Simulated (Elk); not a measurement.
The system is CaO.

```
Ca O
1.0
     0.00000    2.40356    2.40356
     2.40356    0.00000    2.40356
     2.40356    2.40356    0.00000
Ca O
1 1
Direct
  0.00000 0.00000 0.00000
  0.50000 0.50000 0.50000
```

The cell is a database's computed one.

Base run:

```yaml
Program: Elk 11.2.3 (patched build)
Functional: PBE
Potentials_or_basis: APW+lo converged
rgkmax: 10
k_mesh: 10 × 10 × 10
Occupations: fermi-dirac, width 0.05 eV
Spin: no spin polarisation
```

Its results: band gap on the k mesh 3.65 eV, indirect (least direct gap 4.03 eV).

Problem. The run is repeated on the same cell with these changes: functional from PBE to PBEsol. What comes out?

Solution. Band gap on the k mesh 3.55 eV, indirect (least direct gap 3.93 eV).

A k mesh can miss the band edges.

Not every run made on this cell is shown here.

Wall times with 2 atoms in the input: PBEsol single point, 18 s on 4 threads of Intel Xeon 6975P-C (Granite Rapids); PBE single point, 25 s on 4 threads of Arm Neoverse V2. Each time covers all that its run computed. The hosts were shared with other jobs.
